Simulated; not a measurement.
NiPt under changes of volume

One of the cells (13.139 Å³/atom); the others are scaled copies at fixed shape and fractional positions:

```
Pt Ni
1.0
     2.70994    0.00000    0.00000
     0.00000    2.70994    0.00000
     0.00000    0.00000    3.57832
Pt Ni
1 1
Direct
  0.00000 0.00000 0.00000
  0.50000 0.50000 0.50000
```

The cell comes from a database or a generator and needn't be the stable form of this composition.

- Program: an electronic-structure code
- Functional: LDA
- Potentials or basis: built-in PAW
- Cutoff: 420 eV (not typed: the program's choice for these potentials)
- k mesh: 10 × 10 × 8
- Occupations: fermi-dirac, width 0.05 eV
- Spin: collinear spin, ferromagnetic start
- Starting moments: [0.0, 1.0] μB

```tsv
volume (Å³/atom)	energy over the lowest point (meV/atom)	pressure (GPa)	moment (μB per cell)
12.351	?	?	?
12.614	0.00	-2.5	0.83
12.876	7.98	-7.4	0.94
13.139	23.69	-11.9	1.01
13.402	46.34	-15.8	1.05
13.665	75.18	-19.3	1.07
13.928	109.44	-22.3	1.09
```

Q: What does the run at 12.351 Å³/atom give?

A: Energy over the lowest point 0.42 meV/atom; pressure 2.8 GPa; moment 0.58 μB per cell.

Worked out: A Birch-Murnaghan fit of order 3 (a polynomial in V^(-2/3)) to the other rows has its minimum at 12.50 Å³/atom, just outside them, with B0 = V·E''(V) = 265 GPa and B' = 4.5 at fixed shape and positions, which overstates the stiffness. It gives 0.72 meV/atom at 12.351 Å³/atom, against the run's 0.42, and -dE/dV = 3.3 GPa, against 2.8. A parabola through the other rows of the moment, of slope 0.498 μB per Å³/atom there, extrapolates to 0.72 μB, against the run's 0.58.

Energies are extrapolated to zero smearing.

Caveats: the PAW data sets come from PBE, with cores solved anew for the run's functional, which leaves a small shift of forces and pressure.

Run times: 7 timed runs behind this (LDA single point; inputs of 2 atoms) took 12 to 16 s of wall time each (median 14 s), on one thread of Intel Xeon at 2.3 GHz. Launch command: `dft run input.yaml --threads 1 --pin off --max-ram 3584MiB --backend cpu --events-out ev --progress --plain --runs-dir out`. The hosts were shared with other jobs. The program was a development build.
